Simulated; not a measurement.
Runs of the program on ZrO2. The structure is monoclinic, space group P2_1/c (No. 14). The conventional cell has a = 5.149 Å, b = 5.202 Å, c = 5.323 Å, α = 90.00°, β = 99.16°, γ = 90.00°. Zr (site symmetry 1) is surrounded by 7 O at 2.05 to 2.27 Å. Around O (site symmetry 1) lie 3 Zr at 2.05 to 2.16 Å. O (site symmetry 1) is surrounded by 4 Zr at 2.15 to 2.27 Å.

```csv
task,level,potentials or basis,spin,cutoff (eV),points for each segment of the path,gap on the mesh (eV),pressure (GPa),V0 of scaled cells (Å³/atom),B0 (GPa),largest force (eV/Å)
equation of state,PBE,built-in PAW small core,off,420,-,-,-,11.98,(d),-
single point,PBE,built-in PAW,off,300,-,3.67,5.2,-,-,(a)
equation of state,PBE+D3(BJ),built-in PAW,off,420,-,-,-,11.80,(c),-
band structure,r2SCAN,built-in PAW,"SOC, no magnetisation",500,10,4.18,1.4,-,-,(b)
equation of state,RPBE+D3(BJ),built-in PAW,off,420,-,-,-,11.16,259,-
```

Alike in all rows: cell as given; k mesh 5 × 5 × 5; smearing fermi-dirac 0.05 eV.

**Question.** Estimate the missing entries.

**Answer.** (a) 0.23; (b) 0.12; (c) 230; (d) 223.

Caveats: the cell was scaled at fixed shape and fractional positions, which overstates the stiffness of a crystal with free parameters, most of all of layers and chains (some runs); odd divisions of the mesh miss points on the zone boundary, where band edges often lie, so the gap on the mesh can be too wide (some runs); the pressure holds a Pulay correction of +26.2 GPa for the finite cutoff (some runs); the cutoff lies under the one recommended for these potentials (some runs); the PAW data sets come from PBE, with cores solved anew for the run's functional, which leaves a small shift of forces and pressure (some runs); the potentials were made for another functional, which shifts forces and pressure (some runs).

A k mesh can miss the band edges, and rows without SOC leave out spin-orbit coupling on Zr.

Wall time of the runs with 12 atoms in the input: PBE single point, 7.2 s; PBE+D3(BJ) equation of state, 65 s; PBE equation of state, 68 s; RPBE+D3(BJ) equation of state, 70 s; r2SCAN band structure with spin-orbit coupling, 9.5 min. They ran on 2 threads of Arm Neoverse V2. Launch command of the longest: `dft run input.yaml --threads 2 --pin off --max-ram 5120MiB --backend cpu --events-out ev --progress --plain --runs-dir out`. Each time covers all that its run computed. The hosts were shared, so the times are rough. The program was a development build.
